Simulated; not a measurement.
# MoSe₂, one cell by several methods

```
Mo Se
1.0
     1.65690    0.95661    6.50681
    -1.65690    0.95661    6.50681
     0.00000   -1.91323    6.50681
Mo Se
1 2
Direct
  0.66670 0.66670 0.66670
  0.25037 0.25037 0.25037
  0.41670 0.41670 0.41670
```

Atom numbers follow the list: Mo1, Se2, Se3.

The geometry is COD entry 1528933, unchecked; take it as a test cell. The listed cell was then made from it by scaling, straining or moving an atom.

Levels of theory: DFT, LDA, PAW with the program's default frozen-core files, scalar-relativistic; DFT, LDA, all-electron PAW with datasets made for the crystal, scalar-relativistic; DFT, LDA, all-electron LAPW, scalar-relativistic.

For PAW: a Γ-centred 13×13×13 k mesh, Fermi–Dirac smearing of 0.08 eV, cutoff 420 eV, no spin polarisation; the PAW files were made with PBE, and the program remakes their frozen cores for this functional. The crystal-made all-electron datasets (AE datasets) take a cutoff of 280 eV at this cell. LAPW targets a basis error of 1 meV/atom. The runs share mesh, smearing and spin set-up. Plane-wave (PAW) pressures include the program's estimate of the Pulay term.

Stress and pressure are positive in compression.

The change that made this cell: volume scaled by 1.02.

```csv
quantity,PAW,AE datasets,LAPW
pressure (GPa),-2.29,-2.26,-2.26
stress xx (GPa),-3.73,-3.71,-3.70
stress zz (GPa),?,0.62,0.62
"force on Mo1, z (eV/Å)",0.102,0.102,0.102
"force on Se2, z (eV/Å)",-0.272,-0.276,-0.276
"force on Se3, z (eV/Å)",0.170,0.174,0.174
band gap (eV),0.890,0.892,?
```

Give the missing entry: row "stress zz (GPa)", column "PAW".

0.58.

Timing: 3 timed runs behind this (inputs of 3 atoms) took 21 s to 4.1 min of wall time each, on one thread of Intel Xeon Platinum 8488C (Sapphire Rapids). Launch command: `dft run input.yaml --threads 1 --pin off --max-ram 6144MiB --backend cpu --events-out ev --progress --plain --runs-dir out`. The hosts were shared with other jobs. The program was a development build.
